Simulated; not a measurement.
A 6-atom cell of PbClF (P4/nmm) from a materials database at its r2SCAN+rVV10 geometry, run in a PAW code at 4 levels of theory. (Simulation; spin polarisation is off.)

The LDA input:
```yaml
crystal:
  lattice:
    - [4.0868776589, 0.0, 0.0]
    - [0.0, 4.0868776589, 0.0]
    - [0.0, 0.0, 7.1879963857]
  atoms:
    - { symbol: Pb, position: [0.0, 0.5, 0.7943985593] }
    - { symbol: Pb, position: [0.5, 0.0, 0.2056014407] }
    - { symbol: Cl, position: [0.5, 0.0, 0.6491398793] }
    - { symbol: Cl, position: [0.0, 0.5, 0.3508601207] }
    - { symbol: F, position: [0.5, 0.5, 0.0] }
    - { symbol: F, position: [0.0, 0.0, 0.0] }
kpoints:
  mp_grid: { grid: [6, 6, 4] }
  band_path:
    path:
      - [0.0, 0.0, 0.0]
      - [0.0, 0.5, 0.0]
      - [0.5, 0.5, 0.0]
      - [0.0, 0.0, 0.5]
      - [0.0, 0.5, 0.5]
      - [0.5, 0.5, 0.5]
      - [0.0, 0.411458, -0.5]
    npoints: 1
hamiltonian:
  xc: lda
scf:
  occupations: { method: fixed }
  n_extra_bands: 5
output:
  forces: true
  stress: true
  eigenvalues: true
```

Main results, then, where recorded, the levels near the gap in eV from the Fermi energy (columns number the bands from 0), one row a point of the path (Γ, X, M, Z, R, A, Z–R (0.82)):
```
Crystal: 6 atoms, lattice volume = 120.058 Å³
Symmetry: 16 space group operations
Space group: P4/nmm (ITA 129)
```
```
Basis set: ecut = 420 eV, 2361 PW (Γ)
Bands: 33, of which v1, the nominal top of the filled ones, is band 28 counted from 1 (27 counted from 0)
k-points: 30 of 144
Free energy (F): -26885.447866 eV
Fermi energy:    5.548575 eV
--- Forces (eV/Å), atoms counted from 1 ---
  atom   1  Pb      0.00000      0.00000      0.08504
  atom   2  Pb      0.00000      0.00000    -0.08504
  atom   3  Cl      0.00000      0.00000      0.01447
  atom   4  Cl      0.00000      0.00000    -0.01447
  atom   5  F       0.00000      0.00000      0.00000
  atom   6  F       0.00000      0.00000      0.00000
--- Stress (GPa, compression-positive) ---
       -3.301008       0.000000       0.000000
        0.000000      -3.301008       0.000000
        0.000000       0.000000      -2.997705
  P = ⅓ Tr σ = -3.1999 GPa (-31.999 kbar)
```
```tsv
band_24	band_25	band_26	band_27	band_28	band_29	band_30
-1.508	-1.019	-1.019	-0.308	4.266	5.290	6.395
-0.951	-0.951	-0.118	-0.118	4.288	4.288	5.524
-1.137	-1.137	-0.505	-0.505	5.003	5.003	6.095
-0.992	-0.808	-0.808	0.000	3.200	4.800	6.789
-0.843	-0.843	-0.148	-0.148	4.057	4.057	5.572
-1.924	-1.924	-1.034	-1.034	5.028	5.028	5.825
-0.857	-0.775	-0.377	-0.041	3.971	4.411	5.248
```

LDA gives a direct gap of 3.20 eV at Z.

Problem. In the first input these blocks are replaced (the band path and keys that only write files left aside):
```yaml
hamiltonian:
  xc: r2scan
```
What comes out?

Solution.
```
Basis set: ecut = 500 eV, 3051 PW (Γ)
Bands: 33, of which v1, the nominal top of the filled ones, is band 28 counted from 1 (27 counted from 0)
k-points: 30 of 144
Free energy (F): -27634.657922 eV
Fermi energy:    5.517958 eV
--- Forces (eV/Å), atoms counted from 1 ---
  atom   1  Pb      0.00000      0.00000    -0.01976
  atom   2  Pb      0.00000      0.00000      0.01976
  atom   3  Cl      0.00000      0.00000    -0.00668
  atom   4  Cl      0.00000      0.00000      0.00668
  atom   5  F       0.00000      0.00000      0.00000
  atom   6  F       0.00000      0.00000      0.00000
--- Stress (GPa, compression-positive) ---
        1.205565       0.000000       0.000000
        0.000000       1.205565       0.000000
        0.000000       0.000000       1.225871
  P = ⅓ Tr σ = 1.2123 GPa (12.123 kbar)
```
```tsv
band_24	band_25	band_26	band_27	band_28	band_29	band_30
-1.566	-1.057	-1.057	-0.275	5.006	6.046	7.185
-1.021	-1.021	-0.047	-0.047	5.026	5.026	6.279
-1.198	-1.198	-0.528	-0.528	5.749	5.749	6.872
-1.024	-0.870	-0.870	0.000	3.927	5.632	7.595
-0.889	-0.889	-0.074	-0.074	4.804	4.804	6.325
-1.896	-1.896	-1.058	-1.058	5.740	5.740	6.573
-0.927	-0.828	-0.286	0.017	4.729	5.151	5.975
```
The r2SCAN gap is indirect, 3.91 eV (Z–R (0.82 of the way from Z) to Z), below the direct gap of 3.93 eV at Z. Least and direct gap differ so little that the kind isn't settled. At this geometry r2SCAN finds +1.21 GPa, compression counted positive: its own equilibrium volume is larger.

Problem. In the first input these blocks are replaced (the band path and keys that only write files left aside):
```yaml
kpoints:
  mp_grid: { grid: [4, 4, 2] }
hamiltonian:
  xc: hse06
```
What comes out?

Solution.
```
Basis set: ecut = 420 eV, 2361 PW (Γ)
Bands: 33, of which v1, the nominal top of the filled ones, is band 28 counted from 1 (27 counted from 0)
k-points: 12 of 32
Exchange kernel: α = 0.2500, screened, ω = 0.2079 Å⁻¹, Wigner–Seitz truncation, v(0) = 1031.5813 eV·Å³, q-mesh 4×4×2
hybrid outer 1: dexx = +1.837e-2 eV, tail = 5.13e-5 eV
hybrid outer 2: dexx = +5.491e-7 eV, tail = 1.75e-8 eV, Δε = 2.11e-3 eV, ΔF = 9.61e-3 eV/Å
hybrid outer 3: dexx = +1.538e-10 eV, tail = 9.82e-11 eV, Δε = 4.11e-5 eV, ΔF = 1.73e-4 eV/Å
Free energy (F): -27601.759586 eV
Fermi energy:    5.052568 eV
--- Forces (eV/Å), atoms counted from 1 ---
  atom   1  Pb      0.00000      0.00000    -0.07153
  atom   2  Pb      0.00000      0.00000      0.07153
  atom   3  Cl      0.00000      0.00000    -0.02691
  atom   4  Cl      0.00000      0.00000      0.02691
  atom   5  F       0.00000      0.00000      0.00000
  atom   6  F       0.00000      0.00000      0.00000
--- Stress (GPa, compression-positive) ---
        1.856798       0.000000       0.000000
        0.000000       1.856798       0.000000
        0.000000       0.000000       2.091585
  P = ⅓ Tr σ = 1.9351 GPa (19.351 kbar)
```
```tsv
band_24	band_25	band_26	band_27	band_28	band_29	band_30
-1.716	-1.148	-1.148	-0.276	5.676	6.766	7.928
-1.116	-1.116	0.000	0.000	5.645	5.645	6.971
-1.362	-1.362	-0.618	-0.618	6.430	6.430	7.613
-1.213	-0.967	-0.967	-0.004	4.587	6.301	8.357
-1.026	-1.026	-0.028	-0.028	5.411	5.411	7.019
-2.030	-2.030	-1.158	-1.158	6.421	6.421	7.315
-1.017	-0.959	-0.249	0.066	5.329	5.783	6.695
```
With HSE06 the valence top lies at Z–R (0.82 of the way from Z) and the conduction bottom at Z, 4.52 eV higher; the smallest vertical gap, at Z, is 4.59 eV. The mean pressure at these positions is +1.9 GPa, compression counted positive. The stress of a hybrid is loosely converged here.

Problem. In the first input these blocks are replaced (the band path and keys that only write files left aside):
```yaml
kpoints:
  mp_grid: { grid: [4, 4, 2] }
hamiltonian:
  xc: pbe0
```
What comes out?

Solution.
```
Basis set: ecut = 420 eV, 2361 PW (Γ)
Bands: 33, of which v1, the nominal top of the filled ones, is band 28 counted from 1 (27 counted from 0)
k-points: 12 of 32
Exchange kernel: α = 0.2500, full range, Wigner–Seitz truncation, v(0) = 8391.9175 eV·Å³, q-mesh 4×4×2
hybrid outer 1: dexx = +2.591e-2 eV, tail = 5.36e-5 eV
hybrid outer 2: dexx = +6.143e-7 eV, tail = 2.09e-8 eV, Δε = 2.59e-3 eV, ΔF = 9.86e-3 eV/Å
hybrid outer 3: dexx = +5.510e-10 eV, tail = 3.23e-10 eV, Δε = 5.12e-5 eV, ΔF = 5.52e-5 eV/Å
Free energy (F): -27596.360375 eV
Fermi energy:    4.681940 eV
--- Forces (eV/Å), atoms counted from 1 ---
  atom   1  Pb      0.00000      0.00000    -0.06229
  atom   2  Pb      0.00000      0.00000      0.06229
  atom   3  Cl      0.00000      0.00000    -0.02612
  atom   4  Cl      0.00000      0.00000      0.02612
  atom   5  F       0.00000      0.00000      0.00000
  atom   6  F       0.00000      0.00000      0.00000
--- Stress (GPa, compression-positive) ---
        1.738526       0.000000       0.000000
        0.000000       1.738526       0.000000
        0.000000       0.000000       1.939354
  P = ⅓ Tr σ = 1.8055 GPa (18.055 kbar)
```
```tsv
band_24	band_25	band_26	band_27	band_28	band_29	band_30
-1.749	-1.176	-1.176	-0.293	6.389	7.493	8.666
-1.138	-1.138	0.000	0.000	6.352	6.352	7.694
-1.394	-1.394	-0.635	-0.635	7.150	7.150	8.346
-1.238	-0.992	-0.992	-0.013	5.288	7.011	9.096
-1.054	-1.054	-0.028	-0.028	6.115	6.115	7.743
-2.073	-2.073	-1.185	-1.185	7.149	7.149	8.045
-1.037	-0.988	-0.257	0.071	6.027	6.497	7.418
```
The PBE0 gap is indirect, 5.22 eV (Z–R (0.82 of the way from Z) to Z), below the direct gap of 5.30 eV at Z. With the atoms held, the mean pressure is +1.8 GPa (compression positive). (The program warns that its thresholds are loose for a hybrid's stress.)

The hybrids run on coarser meshes, which limits their stresses and small splittings of levels.

Totals of different functionals can't be compared.

Spin-orbit coupling is left out; in compounds of Pb, Bi, Tl or Hg it can lower a gap by up to about 1 eV, split its edges or invert the bands.

The meshes of the hybrids are coarse, so their gaps aren't converged to the digits shown.

Timing: 7 timed runs behind this (inputs of 6 atoms) needed 3.5 to 53 s of wall time each (median 11 s), on 2 threads of AMD EPYC 7R13 (Zen 3), plus one NVIDIA H100 GPU for 2 of the runs. Of these: LDA single point, 3.5 s on 2 threads; PBE band structure, 5.8 s on 2 threads; r2SCAN single point, 7.5 s on 2 threads; HSE06 single point, 28 s on one NVIDIA H100 GPU, with 2 threads; PBE0 single point, 39 s on one NVIDIA H100 GPU, with 2 threads; r2SCAN+rVV10 relaxation, 53 s on 2 threads. Launch command of the longest: `dft run input.yaml --threads 2 --pin off --max-ram 29491MiB --backend cpu --events-out ev --progress --plain --runs-dir out`. Each time covers all that its run computed. The hosts were shared, so the times are rough. The program was a development build.
